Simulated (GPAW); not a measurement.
# HfB2 (P6/mmm) in GPAW: notebook

The runs below take HfB2 through single point, relaxation of cell and atoms, with LDA+U, LDA.

All numbers are computed with GPAW 26.7.0; they aren't measurements. Logs are shortened: lines on timing, memory, paths and dates and some standing lists are left out, and cuts for length are marked. The log counts tension as positive stress, the text compression.

### 1 The structure

The structure is hexagonal, space group P6/mmm (No. 191). The conventional cell has a = 3.140 Å, b = 3.140 Å, c = 3.480 Å, α = 90.00°, β = 90.00°, γ = 120.00°. Hf (site symmetry 6/mmm) has 12 B at 2.51 Å as nearest neighbours. B (site symmetry -6m2) is surrounded by 3 B at 1.81 Å.

### 2 Single point, LDA+U

Input file run.py:

```python
from ase.dft.bandgap import bandgap
from ase.io import read, write
from ase.units import GPa
from gpaw import GPAW, PW

atoms = read('HfB2.cif')

calc = GPAW(mode=PW(600),
            xc='LDA',
            kpts={'size': (8, 8, 6), 'gamma': True},
            occupations={'name': 'fermi-dirac', 'width': 0.05},
            setups={'Hf': ':d,2.0'},
            nbands=20,
            maxiter=120,
            txt='gpaw.txt')
atoms.calc = calc
energy = atoms.get_potential_energy()
forces = atoms.get_forces()
stress = atoms.get_stress()
calc.write('gs.gpw')
write('result.traj', atoms)
print(f'Energy: {energy:.6f} eV')
print('Forces (eV/A):')
print(forces.round(4))
print('Stress (GPa):', (stress / GPa).round(3))
print('Fermi level:', round(calc.get_fermi_level(), 4), 'eV')
print(f'Gap: {bandgap(calc)[0]:.4f} eV, direct: {bandgap(calc, direct=True)[0]:.4f} eV')
```

Input file HfB2.cif:

```cif
data_HfB2
_cell_length_a 3.14000000
_cell_length_b 3.14000000
_cell_length_c 3.48000000
_cell_angle_alpha 90.00000000
_cell_angle_beta 90.00000000
_cell_angle_gamma 120.00000000
_space_group_name_H-M_alt 'P1'
_space_group_name_Hall 'P 1'
_space_group_IT_number 1
loop_
_space_group_symop_operation_xyz
'x,y,z'
loop_
_atom_site_label
_atom_site_type_symbol
_atom_site_symmetry_multiplicity
_atom_site_Wyckoff_symbol
_atom_site_fract_x
_atom_site_fract_y
_atom_site_fract_z
_atom_site_occupancy
Hf1 Hf 1 a 0.0000000000 0.0000000000 0.0000000000 1
B1 B 1 a 0.6666666667 0.3333333333 0.5000000000 1
B2 B 1 a 0.3333333333 0.6666666667 0.5000000000 1
```

Potentials or basis: the program's PAW data sets (release 1.2.1) made for this functional, pw.

Started as:

```sh
$ OMP_NUM_THREADS=1 python run.py
```

gpaw.txt:

```text
__  _  _
 | _ |_)|_||  |
 |__||  | ||/\| - 26.7.0

Input parameters:
  mode=PW(ecut=600.0),
  kpts=MonkhorstPack(size=(8, 8, 6), gamma=True),
  maxiter=120,
  nbands=20,
  occupations=Occupations(name='fermi-dirac', width=0.05),
  setups={'Hf': ':d,2.0'},
  xc=XC(name='LDA')

Diagonalizing LCAO Hamiltonian
Converting LCAO to pw mode

         B  B

       Hf

Atoms  # Å, Bohr magnetons
|   | symbol |         x |        y |        z |    initial magnetic moments |
|---|--------|-----------|----------|----------|-----------------------------|
| 0 |     Hf |  0.000000 | 0.000000 | 0.000000 | ( 0.0000,  0.0000,  0.0000) |
| 1 |      B |  1.570000 | 0.906440 | 1.740000 | ( 0.0000,  0.0000,  0.0000) |
| 2 |      B | -0.000000 | 1.812880 | 1.740000 | ( 0.0000,  0.0000,  0.0000) |

Unit cell  # Å
| periodic |         x |        y |        z |  lengths |     angles |
|----------|-----------|----------|----------|----------|------------|
|      yes |  3.140000 | 0.000000 | 0.000000 | 3.140000 |  90.000000 |
|      yes | -1.570000 | 2.719320 | 0.000000 | 3.140000 |  90.000000 |
|      yes |  0.000000 | 0.000000 | 3.480000 | 3.480000 | 120.000000 |

Number of symmetries: 24
Symmetry operations  # r_c * U_cc + t_c -> r_c
|    | kind |            matrix            |
|----|------|------------------------------|
|  0 |  σ   |  1, 1, 0,  0,-1, 0,  0, 0, 1 |
|  1 |  C2  |  1, 1, 0,  0,-1, 0,  0, 0,-1 |
|  2 |  C6  |  1, 1, 0, -1, 0, 0,  0, 0, 1 |
|  3 |  S6  |  1, 1, 0, -1, 0, 0,  0, 0,-1 |
|  4 |  E   |  1, 0, 0,  0, 1, 0,  0, 0, 1 |
|  5 |  σ   |  1, 0, 0,  0, 1, 0,  0, 0,-1 |
|  6 |  σ   |  1, 0, 0, -1,-1, 0,  0, 0, 1 |
|  7 |  C2  |  1, 0, 0, -1,-1, 0,  0, 0,-1 |
|  8 |  σ   |  0, 1, 0,  1, 0, 0,  0, 0, 1 |
|  9 |  C2  |  0, 1, 0,  1, 0, 0,  0, 0,-1 |
| 10 |  C3  |  0, 1, 0, -1,-1, 0,  0, 0, 1 |
| 11 |  S3  |  0, 1, 0, -1,-1, 0,  0, 0,-1 |
| 12 |  C6  |  0,-1, 0,  1, 1, 0,  0, 0, 1 |
| 13 |  S6  |  0,-1, 0,  1, 1, 0,  0, 0,-1 |
| 14 |  σ   |  0,-1, 0, -1, 0, 0,  0, 0, 1 |
| 15 |  C2  |  0,-1, 0, -1, 0, 0,  0, 0,-1 |
| 16 |  σ   | -1, 0, 0,  1, 1, 0,  0, 0, 1 |
| 17 |  C2  | -1, 0, 0,  1, 1, 0,  0, 0,-1 |
| 18 |  C2  | -1, 0, 0,  0,-1, 0,  0, 0, 1 |
| 19 |  i   | -1, 0, 0,  0,-1, 0,  0, 0,-1 |
| 20 |  C3  | -1,-1, 0,  1, 0, 0,  0, 0, 1 |
| 21 |  S3  | -1,-1, 0,  1, 0, 0,  0, 0,-1 |
| 22 |  σ   | -1,-1, 0,  0, 1, 0,  0, 0, 1 |
| 23 |  C2  | -1,-1, 0,  0, 1, 0,  0, 0,-1 |

BZ-sampling:
  Number of BZ points: 384
  Number of IBZ points: 40

  Monkhorst-Pack size: [8, 8, 6]
  Monkhorst-Pack shift: [0.0625, 0.0625, 0.08333333333333333]

K-points  # in reciprocal-cell coordinates
|     |                                coordinates |     weight |
|-----|--------------------------------------------|------------|
|   0 | (  0.00000000,   0.00000000,   0.00000000) | 0.00260417 |
|   1 | (  0.00000000,   0.00000000,   0.16666667) | 0.00520833 |
|   2 | (  0.00000000,   0.00000000,   0.33333333) | 0.00520833 |
|   3 | (  0.00000000,   0.00000000,   0.50000000) | 0.00260417 |
|   4 | (  0.12500000,   0.00000000,   0.00000000) | 0.01562500 |
|   5 | (  0.12500000,   0.00000000,   0.16666667) | 0.03125000 |
|   6 | (  0.12500000,   0.00000000,   0.33333333) | 0.03125000 |
|   7 | (  0.12500000,   0.00000000,   0.50000000) | 0.01562500 |
|   8 | (  0.25000000,  -0.12500000,   0.00000000) | 0.01562500 |
|   9 | (  0.25000000,  -0.12500000,   0.16666667) | 0.03125000 |
| ... |                                            |            |
|  39 | (  0.50000000,   0.50000000,   0.50000000) | 0.00781250 |

Plane wave coefficients: 1010
Cutoff: 600.0 eV

Spin-components: 1 (collinear spins)
Bands:           20
Projectors:      16
Spin-degeneracy: 2
Datatype:        complex128

Parallelization:
  kpt:    1
  domain: 1
  band:   1

Density:
  Valence electrons: 18.0
  Components: 1
  Grid points: [18 18 20]
  Charge: 0.0  # |e|

Potential:
  Grid points: [18 18 20]

species:
  Hf:
    name:    Hafnium
    Z:       72.0
    valence: 12
    core:    60
    charge:  0.0  # [|e|]
    Hubbard: {U: 2.0,  # eV
              l: 2,
              scale: True}
    compensation charges:
      type: gauss
      rc: 0.41  # [Å]
      lmax: 2
    cutoffs:
      filter: 2.36  # [Å]
      core: 4.02  # [Å]
    projectors
    | kind |    occ | energy [eV] | rcut [Å] |
    |------|--------|-------------|----------|
    |   5s |  2.000 |     -66.988 |    1.397 |
    |   6s |  2.000 |      -5.250 |    1.397 |
    |   5p |  6.000 |     -35.740 |    1.307 |
    |   6p |  0.000 |      -1.470 |    1.307 |
    |   5d |  2.000 |      -2.880 |    1.334 |
    |    d |        |      24.331 |    1.334 |

    Using partial waves for Hf as LCAO basis

  B:
    name:    Boron
    Z:       5.0
    valence: 3
    core:    2
    charge:  0.0  # [|e|]
    compensation charges:
      type: gauss
      rc: 0.20  # [Å]
      lmax: 2
    cutoffs:
      filter: 1.14  # [Å]
      core: 1.42  # [Å]
    projectors
    | kind |    occ | energy [eV] | rcut [Å] |
    |------|--------|-------------|----------|
    |   2s |  2.000 |      -9.383 |    0.635 |
    |   2p |  1.000 |      -3.714 |    0.635 |
    |    s |        |      17.828 |    0.635 |
    |    p |        |      23.498 |    0.635 |
    |    d |        |       0.000 |    0.635 |

    Using partial waves for B as LCAO basis

Reference energy: -410966.557056  # eV

eigensolver:
  PPCG
  Converge bands: occupied
  niter=2

density mixing:
  MSR1-Mixer
  Pratt-step length: 0.05
  Maximum mixing coefficient: 0.75
  Old densities: 10
  SVD Regularization: 0.005
  Good broyden scale: 1.0
  Trust region scale: 1.0
  Backstep threshold: 4.0
  History deletion threshold: 6.0
  Fourier metric: weight=20.0, sigma=0.015

occupation numbers:
  Fermi-Dirac:
    width: 0.0500  # eV

poisson solver:
  ecut: 4800.0  # eV

xc functional:
  name: None

convergence criteria:
- Maximum [total energy] change in last 3 cyles: 0.0005 eV / valence electron
- Maximum integral of absolute [dens]ity change: 0.0001 electrons / valence electron
- Maximum integral of absolute [eigenst]ate change: 4e-08 eV^2 / valence electron
maximum number of iterations: 120

SCF iterations
|iter     | |      energy | eigst |  dens |
|---------|-|-------------|-------|-------|
|iter:   1| |  -26.248329 | -0.02 |       |
|iter:   2| |  -25.852340 | -2.47 | -0.92 |
|iter:   3| |  -24.592476 | -1.41 | -0.97 |
|iter:   4| |  -24.609696 | -3.11 | -1.75 |
|iter:   5| |  -24.619873 | -3.61 | -2.08 |
|iter:   6| |  -24.620149 | -5.19 | -2.91 |
|iter:   7| |  -24.620155c| -6.95 | -3.92 |
|iter:   8| |  -24.620156c| -7.77c| -4.30c|

Converged in 8 steps
Energy contributions relative to reference atoms: (reference = -410966.557056)

Energy contributions:
  Kinetic:          22.533752
  Coulomb:         -20.174727
  Zero:             -0.429739
  External:          0.000000
  Xc:              -26.548333
  Entropy:          -0.002217
  Spinorbit:         0.000000
  ----------------------------
  Free energy:     -24.621264
  Extrapolated:    -24.620156

dipole moment: (-5.700236, -9.873099, -12.634919)  # |e|*Ang

Fermi level: 12.791
Eigenvalues  # (at kpt = [0.000, 0.000, 0.000])
| band index |      eig [eV] | occ [0-2] |
|------------|---------------|-----------|
|          0 |       -49.498 |     2.000 |
|          1 |       -18.561 |     2.000 |
|          2 |       -18.063 |     2.000 |
|          3 |       -18.063 |     2.000 |
|          4 |        -1.138 |     2.000 |
|          5 |         9.662 |     2.000 |
|          6 |         9.694 |     2.000 |
|          7 |         9.694 |     2.000 |
|          8 |         9.710 |     2.000 |
|          9 |        16.820 |     0.000 |
|         10 |        16.820 |     0.000 |
|         11 |        17.293 |     0.000 |
|         12 |        17.293 |     0.000 |
|         13 |        17.490 |     0.000 |
|         14 |        17.490 |     0.000 |
|         15 |        17.659 |     0.000 |
|         16 |        20.223 |     0.000 |
|        ... |               |           |
|         19 |        33.701 |     0.000 |

No gap
No difference between direct/indirect transitions

Forces  # eV/Ang
|        x |        y |       z |
|----------|----------|---------|
| -0.00000 | -0.00000 | 0.00000 |  # Hf   0
|  0.00000 | -0.00000 | 0.00000 |  # B    1
|  0.00000 |  0.00000 | 0.00000 |  # B    2

Stress tensor  # eV/Ang^3
|         x |         y |        z |
|-----------|-----------|----------|
|  0.029527 | -0.000000 | 0.000000 |
| -0.000000 |  0.029527 | 0.000000 |
|  0.000000 |  0.000000 | 0.019761 |

# Writing to gs.gpw (mode='')
```

Wall time 14 s (1 thread of Arm Neoverse V1, shared host); peak memory 0.17 GiB.

Results:

| Property | Result |
| --- | --- |
| Free energy | -24.6213 eV |
| Pressure | -4.2 GPa |
| Band gap on the k mesh | none (metal or under the smearing width) |

Caveat: the cutoff is short for stress and forces, so pressures can be off by a GPa or more; U without spin polarisation on a metal has little footing; the U is typed as a test and isn't derived for this compound. Spin-orbit coupling is left out, which matters for the levels of Hf.

### 3 Relaxation of cell and atoms, LDA

Input file run.py:

```python
from ase import Atoms
from ase.filters import FrechetCellFilter
from ase.io import write
from ase.optimize import BFGS
from gpaw import GPAW, PW

atoms = Atoms(['Hf', 'B', 'B'],
              cell=[[3.14, 0.0, 0.0],
                    [-1.57, 2.7193197679, 0.0],
                    [0.0, 0.0, 3.48]],
              scaled_positions=[[0.0, 0.0, 0.0],
                                [0.6666666667, 0.3333333333, 0.5],
                                [0.3333333333, 0.6666666667, 0.5]],
              pbc=True)

calc = GPAW(mode=PW(800),
            xc='LDA',
            kpts={'size': (7, 7, 6), 'gamma': True},
            occupations={'name': 'fermi-dirac', 'width': 0.05},
            nbands=20,
            convergence={'density': 1e-05, 'forces': 0.0001},
            maxiter=150,
            txt='gpaw.txt')
atoms.calc = calc
opt = BFGS(FrechetCellFilter(atoms), trajectory='relax.traj', logfile='-')
done = opt.run(fmax=0.02, steps=60)
calc.write('gs.gpw')
write('result.traj', atoms)
print('Converged:', done)
print('Cell:', atoms.cell.cellpar().round(4))
print('Volume:', round(atoms.get_volume(), 4))
print(atoms.get_scaled_positions().round(5))
```

Potentials or basis: the program's PAW data sets (release 1.2.1) made for this functional, pw.

Started as:

```sh
$ OMP_NUM_THREADS=1 python run.py
```

Wall time 62 s (1 thread of Intel Xeon 6975P-C (Granite Rapids), shared host); peak memory 0.23 GiB.

Results (log left out):

```yaml
Free_energy: -26.5700 eV
Relaxed_volume: 9.54 Å³/atom
Relaxed_cell: a = 3.105 Å, b = 3.105 Å, c = 3.427 Å, α = 90.00°, β = 90.00°, γ = 120.00°
Space_group_after_relaxing_to_0.05_Å: P6/mmm (No. 191)
Energy_gained_by_relaxing: 11.1 meV/atom
Ionic_steps: 7
Pressure_after_relaxing: -0.1 GPa
Band_gap_on_the_k_mesh: none (metal or under the smearing width)
```

Step by step:
| step | energy change (eV) | largest force (eV/Å) | pressure (GPa) | volume (Å³) |
| --- | --- | --- | --- | --- |
| 1 | 0.0000 | 0.0000 | -9.71 | 29.71 |
| 2 | -0.0135 | 0.0000 | -7.62 | 29.46 |
| 3 | -0.0329 | 0.0000 | 0.32 | 28.59 |
| 4 | -0.0330 | 0.0000 | 0.01 | 28.62 |
| 5 | -0.0331 | 0.0000 | -0.16 | 28.63 |
| 6 | -0.0332 | 0.0000 | -0.22 | 28.64 |
| 7 | -0.0332 | 0.0000 | -0.10 | 28.62 |

Final structure:
```cif
data_structure
_symmetry_space_group_name_H-M 'P 1'
_symmetry_Int_Tables_number 1
_cell_length_a 3.1054
_cell_length_b 3.1054
_cell_length_c 3.4271
_cell_angle_alpha 90.000
_cell_angle_beta 90.000
_cell_angle_gamma 120.000
_cell_volume 28.62
loop_
_atom_site_label
_atom_site_type_symbol
_atom_site_fract_x
_atom_site_fract_y
_atom_site_fract_z
_atom_site_occupancy
Hf1 Hf 0.00000 0.00000 0.00000 1
B1 B 0.66667 0.33333 0.50000 1
B2 B 0.33333 0.66667 0.50000 1
```

Levels at points of the mesh, in eV from the Fermi level:
```csv
k point,band 7,band 8,band 9,band 10,band 11,band 12
"(0.00, 0.00, 0.00)",-2.81,-2.81,-2.47,4.30,4.30,5.01
"(0.00, 0.00, 0.50)",-1.00,-1.00,0.45,0.45,1.17,1.17
```

Caveat: the real-space grid changes only in steps as the cell moves.

### 4 Relaxation of cell and atoms, LDA, target pressure 2 GPa, at which the enthalpy is minimised

Changes to run.py since step 3:

```diff
@@ -4,2 +4,3 @@
 from ase.optimize import BFGS
+from ase.units import GPa
 from gpaw import GPAW, PW
@@ -24,3 +25,3 @@
 atoms.calc = calc
-opt = BFGS(FrechetCellFilter(atoms), trajectory='relax.traj', logfile='-')
+opt = BFGS(FrechetCellFilter(atoms, scalar_pressure=2 * GPa), trajectory='relax.traj', logfile='-')
 done = opt.run(fmax=0.02, steps=60)
```

Started as:

```sh
$ OMP_NUM_THREADS=1 python run.py
```

Run time: 52 s. Hardware: 1 thread of Intel Xeon 6975P-C (Granite Rapids), shared host; peak memory 0.24 GiB.

Results (log left out):

* Free energy: -26.5687 eV
* Relaxed volume: 9.47 Å³/atom
* Relaxed cell: a = 3.099 Å, b = 3.099 Å, c = 3.418 Å, α = 90.00°, β = 90.00°, γ = 120.00°
* Space group after relaxing (to 0.05 Å): P6/mmm (No. 191)
* Energy change on relaxing (the enthalpy is what falls): -10.6 meV/atom
* Ionic steps: 7
* Pressure after relaxing: 1.9 GPa
* Band gap on the k mesh: none (metal or under the smearing width)

The path:
| step | energy change (eV) | largest force (eV/Å) | pressure (GPa) | volume (Å³) |
| --- | --- | --- | --- | --- |
| 1 | 0.0000 | 0.0000 | -9.71 | 29.71 |
| 2 | -0.0158 | 0.0000 | -7.18 | 29.41 |
| 3 | -0.0308 | 0.0000 | 2.45 | 28.37 |
| 4 | -0.0315 | 0.0000 | 2.01 | 28.41 |
| 5 | -0.0318 | 0.0000 | 1.84 | 28.43 |
| 6 | -0.0321 | 0.0000 | 1.75 | 28.44 |
| 7 | -0.0319 | 0.0000 | 1.88 | 28.42 |

Final structure:
```
Hf B
1.0
     3.09863    0.00000    0.00000
    -1.54931    2.68349    0.00000
     0.00000    0.00000    3.41795
Hf B
1 2
Direct
  0.00000 0.00000 0.00000
  0.66667 0.33333 0.50000
  0.33333 0.66667 0.50000
```

Levels at points of the mesh, in eV from the Fermi level:
```
           k point  band 6  band 7  band 8  band 9  band 10  band 11  band 12  band 13
(0.00, 0.00, 0.00)   -2.90   -2.83   -2.83   -2.46     4.34     4.34     5.06     5.06
(0.00, 0.00, 0.50)   -8.27   -1.01   -1.01    0.44     0.44     1.18     1.18     2.55
```

Caveat: the real-space grid changes only in steps as the cell moves. LDA usually gives volumes a few per cent too small.

### 5 The runs side by side

```tsv
task	level	U	cell	k mesh	cutoff (eV)	maxiter	convergence	optimizer	fmax	max steps	gap on the mesh (eV)	pressure (GPa)
single point	LDA+U	Hf d U = 2 eV	as given	8 × 8 × 6	600	120	default	-	-	-	none	-4.2
relaxation of cell and atoms	LDA	-	relaxed	7 × 7 × 6	800	150	density=1e-05 forces=0.0001	BFGS	0.02 eV/Å	60	none	-0.1
relaxation of cell and atoms	LDA	-	relaxed to 2 GPa	7 × 7 × 6	800	150	density=1e-05 forces=0.0001	BFGS	0.02 eV/Å	60	none	1.9
```

Alike in all rows: potentials or basis the program's PAW data sets (release 1.2.1) made for this functional, pw; no spin polarisation; smearing fermi-dirac 0.05 eV.

Caveats: the real-space grid changes only in steps as the cell moves (some runs); the cutoff is short for stress and forces, so pressures can be off by a GPa or more (some runs); U without spin polarisation on a metal has little footing (some runs); the U is typed as a test and isn't derived for this compound (some runs).

Total energies depend on the potentials used, so only differences within one code and one set of settings carry meaning.
